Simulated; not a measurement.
# Defects and dopants in ZnO

Calculated with a plane-wave PAW code (scalar-relativistic, PAW set soft_2), not measured. The host crystal, relaxed (Kohn–Sham gap 0.70 eV):

```
Zn O
1.0
     3.23052    0.00000    0.00000
    -1.61526    2.79771    0.00000
     0.00000    0.00000    5.21394
Zn O
2 2
Direct
  0.66667 0.33333 0.50064
  0.33333 0.66667 0.00064
  0.66667 0.33333 0.87967
  0.33333 0.66667 0.37967
```

Atoms are relaxed in small periodic supercells at the host's cell. Formation energies are those of the neutral defect, with atoms from and to the elements' standard states and no corrections; they are left out where an element with a U changes, an open 4f shell is known to end too high at times, atoms moved far or the cell holds a carrier in a band. Distances are those to the atoms of the nearest element, out to 1.25 times the shortest (mean and range); atoms of other elements can lie among them. They are left out where the atom moved off its site or the cell is too small to hold the shell. Moments under 0.05 μB aren't shown.

```csv
defect,method,host atoms,formation energy (eV),moment on the added atom (μB),"nearest element, host → defect (Å)",notes
Y on a Zn site,PBEsol,36,–,–,4 O: 1.97 → 2.12 (2.11 to 2.13),b g
Cd on a Zn site,PBEsol,36,?,–,?,b
In on a Zn site,PBEsol,36,–,–,4 O: 1.97 → 2.08,b g
Te on an O site,PBEsol,36,4.94,–,4 Zn: 1.97 → 2.43,b
Ba on a Zn site,PBEsol,36,-0.80,–,4 O: 1.97 → 2.40 (2.39 to 2.42),b
Gd on a Zn site,PBEsol,36,–,6.67,4 O: 1.97 → 2.15 (2.15 to 2.17),a b e g
Lu on a Zn site,PBEsol,36,–,–,4 O: 1.97 → 2.08,b f g
Hg on a Zn site,PBEsol,36,2.90,–,4 O: 1.97 → 2.21,b
O vacancy,PBEsol,36,3.84,–,4 Zn: 1.97 → 1.76 (1.73 to 1.78),c d
```

Notes: a, Gd without a U keeps its half-filled shell, but its 4f levels lie too near the Fermi level; b, atoms kept the symmetry of the start, so a distorted state could lie lower; c, the moment set at the start was not kept; d, one start alone; e, open f or d shells may hold a state above the lowest; f, state may not be the lowest; g, the neutral cell holds a carrier in a band of the host.

Question: What does the calculation give for the withheld row?

Answer: formation energy (eV): 1.16; nearest element, host → defect (Å): 4 O: 1.97 → 2.15.

Among the PBEsol rows the formation energy rises in the order Ba on a Zn site (-0.80), Cd on a Zn site (1.16), Hg on a Zn site (2.90), O vacancy (3.84), Te on an O site (4.94).

Caveats: small cells.

Time and hardware: 33 of the runs behind this took 1.5 s to 2.5 min of wall time each (median 17 s), on 8 threads of Arm Neoverse V1. Of these: PBEsol cell relaxation (5 runs, 4 atoms), 3.6 to 4.1 s each; PBEsol single point (5 runs, 36 atoms), 4.7 to 8.2 s each; PBEsol phonon run (3 runs), 24 to 29 s each; PBEsol relaxation (15 runs, 35 to 36 atoms), 16 s to 2.5 min each. Launch command: `dft run input.yaml --threads 8 --pin off --max-ram 16384MiB --backend cpu --events-out ev --progress --plain --runs-dir out`. This isn't a like-for-like benchmark. The machines were shared, so the times are rough. The program was a development build.
